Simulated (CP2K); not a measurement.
# ScF3 (Pm-3m) in CP2K: a series of runs

One crystal, ScF3, is run at these levels: PBE, LDA, PBEsol, r2SCAN, TB-mBJ; tasks: band structure.

Program: CP2K 2026.2. These are calculated values, not measurements. Logs are shortened: lines on timing, memory, paths and dates and some standing lists are left out, and cuts for length are marked.

## Step 1: The structure

The structure is cubic, space group Pm-3m (No. 221). The conventional cell has a = 4.012 Å, b = 4.012 Å, c = 4.012 Å, α = 90.00°, β = 90.00°, γ = 90.00°. Sc (site symmetry m-3m) has 6 F at 2.01 Å as nearest neighbours. F (site symmetry 4/mmm) has 2 Sc at 2.01 Å as nearest neighbours.

## Step 2: Band structure, PBE

scf3_bands.inp

```
&GLOBAL
  PROJECT scf3_bands
  RUN_TYPE ENERGY_FORCE
  PRINT_LEVEL LOW
&END GLOBAL
&FORCE_EVAL
  METHOD QS
  STRESS_TENSOR ANALYTICAL
  &DFT
    BASIS_SET_FILE_NAME BASIS_MOLOPT_UZH
    POTENTIAL_FILE_NAME POTENTIAL_UZH
    &MGRID
      CUTOFF 750
      REL_CUTOFF 60
      NGRIDS 4
    &END MGRID
    &QS
      METHOD GPW
      EPS_DEFAULT 1.0E-10
    &END QS
    &KPOINTS
      SCHEME MONKHORST-PACK 7 7 7
      GAMMA_CENTERED T
      SYMMETRY T
      SYMMETRY_BACKEND SPGLIB
    &END KPOINTS
    &SCF
      SCF_GUESS ATOMIC
      EPS_SCF 1.0E-6
      MAX_SCF 100
      ADDED_MOS 17
      CHOLESKY OFF
      EPS_EIGVAL 1.0E-7
      &DIAGONALIZATION ON
        ALGORITHM STANDARD
      &END DIAGONALIZATION
      &MIXING ON
        METHOD BROYDEN_MIXING
        ALPHA 0.4
        BETA 1.5
        NBUFFER 8
      &END MIXING
      &SMEAR ON
        METHOD FERMI_DIRAC
        ELECTRONIC_TEMPERATURE [K] 580.226
      &END SMEAR
    &END SCF
    &XC
      &XC_FUNCTIONAL PBE
      &END XC_FUNCTIONAL
    &END XC
    &PRINT
      &KPOINTS ON
      &END KPOINTS
      &MULLIKEN ON
      &END MULLIKEN
      &MO ON
        ENERGIES T
        OCCUPATION_NUMBERS T
        &EACH
          QS_SCF 0
        &END EACH
        ADD_LAST NUMERIC
      &END MO
      &LOWDIN ON
      &END LOWDIN
      &HIRSHFELD ON
        SHAPE_FUNCTION DENSITY
      &END HIRSHFELD
      &BAND_STRUCTURE
        FILE_NAME bands.bs
        ADDED_MOS 6
        &KPOINT_SET
          UNITS B_VECTOR
          NPOINTS 6
          SPECIAL_POINT GAMMA 0.00000000 0.00000000 0.00000000
          SPECIAL_POINT X 0.00000000 0.50000000 0.00000000
          SPECIAL_POINT M 0.50000000 0.50000000 0.00000000
          SPECIAL_POINT GAMMA 0.00000000 0.00000000 0.00000000
          SPECIAL_POINT R 0.50000000 0.50000000 0.50000000
          SPECIAL_POINT X 0.00000000 0.50000000 0.00000000
        &END KPOINT_SET
        &KPOINT_SET
          UNITS B_VECTOR
          NPOINTS 6
          SPECIAL_POINT M 0.50000000 0.50000000 0.00000000
          SPECIAL_POINT R 0.50000000 0.50000000 0.50000000
        &END KPOINT_SET
      &END BAND_STRUCTURE
    &END PRINT
  &END DFT
  &SUBSYS
    &CELL
      A 4.0124500000 0.0000000000 0.0000000000
      B 0.0000000000 4.0124500000 0.0000000000
      C 0.0000000000 0.0000000000 4.0124500000
      PERIODIC XYZ
    &END CELL
    &COORD
      SCALED
      Sc  0.0000000000 0.0000000000 0.0000000000
      F   0.0000000000 0.0000000000 0.5000000000
      F   0.0000000000 0.5000000000 0.0000000000
      F   0.5000000000 0.0000000000 0.0000000000
    &END COORD
    &KIND Sc
      BASIS_SET TZVP-MOLOPT-PBE-GTH-q11
      POTENTIAL GTH-PBE-q11
    &END KIND
    &KIND F
      BASIS_SET TZVP-MOLOPT-PBE-GTH-q7
      POTENTIAL GTH-PBE-q7
    &END KIND
    &PRINT
      &ATOMIC_COORDINATES ON
      &END ATOMIC_COORDINATES
      &CELL ON
      &END CELL
      &SYMMETRY ON
      &END SYMMETRY
    &END PRINT
  &END SUBSYS
  &PRINT
    &FORCES ON
    &END FORCES
    &STRESS_TENSOR ON
    &END STRESS_TENSOR
  &END PRINT
&END FORCE_EVAL
```

Potentials or basis: POTENTIAL_UZH Sc GTH-PBE-q11, F GTH-PBE-q7; TZVP-MOLOPT-PBE-GTH basis.

The run is started by

```bash
$ OMP_NUM_THREADS=2 cp2k.psmp -i scf3_bands.inp -o scf3_bands.out
```

scf3_bands.out:

```text

 CP2K| version string:                                       CP2K version 2026.2
 CP2K| Input file name                                            scf3_bands.inp

 GLOBAL| Force Environment number                                              1
 GLOBAL| Basis set file name                                    BASIS_MOLOPT_UZH
 GLOBAL| Potential file name                                       POTENTIAL_UZH
 GLOBAL| MM Potential file name                                     MM_POTENTIAL
 GLOBAL| Coordinate file name                                      __STD_INPUT__
 GLOBAL| Method name                                                        CP2K
 GLOBAL| Project name                                                 scf3_bands
 GLOBAL| Run type                                                   ENERGY_FORCE
 GLOBAL| FFT library                                                       FFTW3
[... 5 lines left out ...]
 GLOBAL| Global print level                                                  LOW
 GLOBAL| Total number of message passing processes                             1
 GLOBAL| Number of threads for this process                                    2
 GLOBAL| CPU model name                                                  UNKNOWN

 CELL| Volume [angstrom^3]:                                            64.599462
 CELL| Vector a [angstrom]:       4.012     0.000     0.000   |a| =     4.012450
 CELL| Vector b [angstrom]:       0.000     4.012     0.000   |b| =     4.012450
 CELL| Vector c [angstrom]:       0.000     0.000     4.012   |c| =     4.012450
 CELL| Angle (b,c), alpha [degree]:                                    90.000000
 CELL| Angle (a,c), beta  [degree]:                                    90.000000
 CELL| Angle (a,b), gamma [degree]:                                    90.000000
 CELL| Numerically orthorhombic:                                             YES
 CELL| Periodicity                                                           XYZ

 CELL_REF| Volume [angstrom^3]:                                        64.599462
 CELL_REF| Vector a [angstrom     4.012     0.000     0.000   |a| =     4.012450
 CELL_REF| Vector b [angstrom     0.000     4.012     0.000   |b| =     4.012450
 CELL_REF| Vector c [angstrom     0.000     0.000     4.012   |c| =     4.012450
 CELL_REF| Angle (b,c), alpha [degree]:                                90.000000
 CELL_REF| Angle (a,c), beta  [degree]:                                90.000000
 CELL_REF| Angle (a,b), gamma [degree]:                                90.000000
 CELL_REF| Numerically orthorhombic:                                         YES
 CELL_REF| Periodicity                                                       XYZ

[... 9 lines left out ...]

  Total number of            - Atomic kinds:                                   2
                             - Atoms:                                          4
                             - Shell sets:                                     4
                             - Shells:                                        32
                             - Primitive Cartesian functions:                 21
                             - Cartesian basis functions:                     95
                             - Spherical basis functions:                     86

  Maximum angular momentum of- Orbital basis functions:                        3
                             - Local part of the GTH pseudopotential:          2
                             - Non-local part of the GTH pseudopotential:      3

 MODULE QUICKSTEP: ATOMIC COORDINATES IN ANGSTROM

   Atom Kind Element         X             Y             Z       Z(eff)     Mass
      1    1 Sc   21      0.000000      0.000000      0.000000  11.0000  44.9559
      2    2 F     9      0.000000      0.000000      2.006225   7.0000  18.9984
      3    2 F     9      0.000000      2.006225      0.000000   7.0000  18.9984
      4    2 F     9      2.006225      0.000000      0.000000   7.0000  18.9984

 Crystal Symmetry Information
       International Symbol:                                               Pm-3m
       Point Group Symbol:                                                  m-3m
       Schoenflies Symbol:                                                  Oh^1
       Number of Symmetry Operations:                                         48

 SCF PARAMETERS         Density guess:                                    ATOMIC
[... 9 lines left out ...]
                        --------------------------------------------------------
                        level_shift [a.u.]:                             0.000000
                        added MOs                                        17    0
[... 59 lines left out ...]
     1 NoMix/Diag. 0.40E+00    2.0     1.28496088      -119.5714019800 -1.20E+02
     2 Broy./Diag. 0.40E+00    1.5     0.07432312      -115.8668942634  3.70E+00
     3 Broy./Diag. 0.40E+00    1.6     0.03779844      -118.8772921047 -3.01E+00
     4 Broy./Diag. 0.40E+00    1.6     0.00874415      -119.6723194856 -7.95E-01
     5 Broy./Diag. 0.40E+00    1.6     0.00896040      -119.3810004875  2.91E-01
     6 Broy./Diag. 0.40E+00    1.6     0.00746678      -119.7392439617 -3.58E-01
     7 Broy./Diag. 0.40E+00    1.6     0.00216508      -119.6889728180  5.03E-02
     8 Broy./Diag. 0.40E+00    1.6     0.00385913      -119.7062437452 -1.73E-02
     9 Broy./Diag. 0.40E+00    1.6     0.00044742      -119.7044799808  1.76E-03
    10 Broy./Diag. 0.40E+00    1.6     0.00034327      -119.7084248400 -3.94E-03
    11 Broy./Diag. 0.40E+00    1.6     0.00005941      -119.7049576393  3.47E-03
    12 Broy./Diag. 0.40E+00    1.5     0.00004476      -119.7046266929  3.31E-04
    13 Broy./Diag. 0.40E+00    1.6     0.00002581      -119.7045460696  8.06E-05
    14 Broy./Diag. 0.40E+00    1.5     0.00000353      -119.7046157027 -6.96E-05
    15 Broy./Diag. 0.40E+00    1.5     0.00000247      -119.7046655205 -4.98E-05
    16 Broy./Diag. 0.40E+00    1.5     0.00000041      -119.7046627733  2.75E-06

  *** SCF run converged in    16 steps ***

  Electronic density on regular grids:        -31.9999999994        0.0000000006
  Core density on regular grids:               31.9999999992       -0.0000000008
  Total charge density on r-space grids:       -0.0000000002
  Total charge density g-space grids:          -0.0000000002

  Overlap energy of the core charge distribution:               0.00000000000000
  Self energy of the core charge distribution:               -281.79109694872994
  Core Hamiltonian energy:                                     76.34897834104869
  Hartree energy:                                             106.03004625872019
  Exchange-correlation energy:                                -20.29259042429605
  Electronic entropic energy:                                  -0.00000000000064
  Fermi energy:                                                 0.14069668817814

  Total energy:                                              -119.70466277325777
  Total energy (extrapolated to T->0):                       -119.70466277325744

 MO| EIGENVALUES AND OCCUPATION NUMBERS FOR K POINT 1
 MO|
 MO|  Index      Eigenvalue [a.u.]        Eigenvalue [eV]             Occupation
 MO|      1              -1.739104             -47.323428               2.000000
 MO|      2              -0.969651             -26.385533               2.000000
 MO|      3              -0.969622             -26.384755               2.000000
 MO|      4              -0.969622             -26.384755               2.000000
 MO|      5              -0.747459             -20.339407               2.000000
 MO|      6              -0.746971             -20.326108               2.000000
[... 545 lines left out ...]
 MO|     32               0.937160              25.501418               0.000000
 MO|     33               0.976499              26.571894               0.000000
 MO| Sum:                                                              32.000000
 MO| E(Fermi):            0.140697 a.u.          3.828552 eV
 MO| Band gap:            0.256372 a.u.          6.976230 eV

 [... the levels of further k-points ...]

 !-----------------------------------------------------------------------------!
                     Mulliken Population Analysis

 #  Atom  Element  Kind  Atomic population                           Net charge
       1     Sc       1          9.396503                              1.603497
       2     F        2          7.534499                             -0.534499
       3     F        2          7.534499                             -0.534499
       4     F        2          7.534499                             -0.534499
 # Total charge                             32.000000                 -0.000000

 !-----------------------------------------------------------------------------!

 !-----------------------------------------------------------------------------!
                           Hirshfeld Charges

  #Atom  Element  Kind  Ref Charge     Population                    Net charge
      1       Sc     1      11.000         10.377                         0.623
      2       F      2       7.000          7.208                        -0.208
      3       F      2       7.000          7.208                        -0.208
      4       F      2       7.000          7.208                        -0.208

  Total Charge                                                           -0.000
 !-----------------------------------------------------------------------------!

 LOWDIN POPULATION ANALYSIS

 #  Atom  Element  Kind  Atomic population                           Net charge
       1     Sc       1         11.645099                             -0.645099
       2     F        2          6.828486                              0.171514
       3     F        2          6.786859                              0.213141
       4     F        2          6.739556                              0.260444
 # Total charge                             32.000000                 -0.000000

 KPOINTS| Band Structure Calculation
 KPOINTS| Number of k-point sets                                               2
 KPOINTS| Number of added MOs/bands                                            6
 KPOINTS| Number of k-points in set    1                                      31
 KPOINTS| In units of b-vector [2pi/Bohr]
 KPOINTS| Special point     1       GAMMA     0.000000     0.000000     0.000000
 KPOINTS| Special point     2           X     0.000000     0.500000     0.000000
 KPOINTS| Special point     3           M     0.500000     0.500000     0.000000
 KPOINTS| Special point     4       GAMMA     0.000000     0.000000     0.000000
 KPOINTS| Special point     5           R     0.500000     0.500000     0.500000
 KPOINTS| Special point     6           X     0.000000     0.500000     0.000000
 KPOINTS| Number of k-points in set    2                                       7
 KPOINTS| In units of b-vector [2pi/Bohr]
 KPOINTS| Special point     1           M     0.500000     0.500000     0.000000
 KPOINTS| Special point     2           R     0.500000     0.500000     0.500000

 ENERGY| Total FORCE_EVAL ( QS ) energy [hartree]           -119.704662623558121

 FORCES| Atomic forces [hartree/bohr]
 FORCES|   Atom     x               y               z               |f|
 FORCES|      1  1.53821990E-10  1.54368007E-10  1.52882990E-10   2.66202732E-10
 FORCES|      2  2.14781037E-09  2.14752173E-09  2.42485688E-09   3.88649841E-09
 FORCES|      3  2.14753478E-09  2.42419555E-09  2.14813539E-09   3.88627268E-09
 FORCES|      4  2.42442538E-09  2.14748678E-09  2.14777354E-09   3.88618953E-09
 FORCES| Sum     6.87359253E-09  6.87357207E-09  6.87364881E-09
 FORCES| Total atomic force                                       1.19054322E-08

 STRESS| Analytical stress tensor [bar]
 STRESS|                        x                   y                   z
 STRESS|      x        3.65076666738E+04   1.22629527938E-03   1.22634139140E-03
 STRESS|      y        1.22629527938E-03   3.65076666738E+04   1.22636106313E-03
 STRESS|      z        1.22634139140E-03   1.22636106313E-03   3.65076666739E+04
 STRESS| 1/3 Trace                                             3.65076666738E+04
 STRESS| Determinant                                           4.86577732153E+13

 STRESS| Eigenvectors and eigenvalues of the analytical stress tensor [bar]
 STRESS|                        1                   2                   3
 STRESS| Eigenvalues   3.65076654475E+04   3.65076654475E+04   3.65076691265E+04
 STRESS|      x           0.161351098922     -0.800399671380      0.577344081923
 STRESS|      y          -0.773851623737      0.260447097721      0.577339565358
 STRESS|      z           0.612469988911      0.539933028573      0.577367159908
```

Wall time 30 s (2 threads of Arm Neoverse V1, shared host); peak memory 0.5 GiB.

Results:

- Free energy: -3257.3295 eV
- Pressure: 3.7 GPa
- Band gap on the k mesh: 6.23 eV, indirect (least direct gap 6.76 eV)
- Band gap along the path: 6.20 eV, indirect (least direct gap 6.76 eV)
- Mulliken charges: Sc +1.60; F -0.53 e
- Hirshfeld charges: Sc +0.62; F -0.21 e

Levels at the corners of the path, in eV from the valence-band top:
| point | band 13 | band 14 | band 15 | band 16 | band 17 | band 18 | band 19 | band 20 |
| --- | --- | --- | --- | --- | --- | --- | --- | --- |
| Γ | -0.58 | -0.56 | -0.56 | -0.56 | 6.20 | 6.20 | 6.20 | 7.82 |
| X | -1.14 | -0.71 | -0.56 | -0.56 | 6.24 | 7.08 | 7.08 | 7.84 |
| M | -1.12 | -0.94 | -0.94 | 0.00 | 7.12 | 7.12 | 7.76 | 8.51 |
| Γ | -0.58 | -0.56 | -0.56 | -0.56 | 6.20 | 6.20 | 6.20 | 7.82 |
| R | -2.24 | 0.00 | 0.00 | 0.00 | 7.79 | 7.79 | 7.79 | 10.63 |
| X | -1.14 | -0.71 | -0.56 | -0.56 | 6.24 | 7.08 | 7.08 | 7.84 |
| M | -1.12 | -0.94 | -0.94 | 0.00 | 7.12 | 7.12 | 7.76 | 8.51 |
| R | -2.24 | 0.00 | 0.00 | 0.00 | 7.79 | 7.79 | 7.79 | 10.63 |

Caveat: Mulliken charges move with the basis; the basis of atomic orbitals isn't converged, which shifts pressures, moduli and gaps.

(Part 1 of 3 ends here.)
